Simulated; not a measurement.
## Property card for Mg2B2O5

Computed with an electronic-structure code, DFT PBE, scalar-relativistic, plane waves, PAW.

Plane waves to 420 eV, a k mesh through Γ of 8×4×4 on the computed 18-atom cell and Gaussian smearing (0.02 eV); no spin polarisation.

The structure is relaxed at this level of theory with its symmetry kept. Whether it is the stable form of this composition wasn't checked.

It takes space group P-1 (No. 2, triclinic). Conventional cell: a = 3.164 Å, b = 6.215 Å, c = 9.314 Å, α = 104.66°, β = 90.75°, γ = 91.84°. Around Mg (site symmetry 1) lie 6 O at 2.04 to 2.18 Å. Mg (site symmetry 1) has 6 O at 2.00 to 2.28 Å as nearest neighbours. Around B (site symmetry 1) lie 3 O at 1.36 to 1.43 Å. Around B (site symmetry 1) lie 3 O at 1.35 to 1.43 Å. Around O (site symmetry 1) lie 1 B at 1.37 Å. Around O (site symmetry 1) lie 1 B at 1.35 Å. Around O (site symmetry 1) lie 1 B at 1.38 Å. Around O (site symmetry 1) lie 2 B at 1.43 Å.

| Quantity | Value |
| --- | --- |
| Volume per atom | 9.83 Å³ |
| Formation energy from the elements' standard states (uncorrected) | -2.620 eV/atom |
| Kohn–Sham band gap | 5.10 eV |
| Löwdin character of the top 1 eV of the valence band | O 2p 97 % |
| Löwdin character of the lowest 1 eV of the conduction band | Mg 3s 42 %, O 2s 27 %, B 2s 15 %, unprojected 7 % |

Cost: 1 run of about 6 core-minutes, on Arm Neoverse V1 (shared hosts).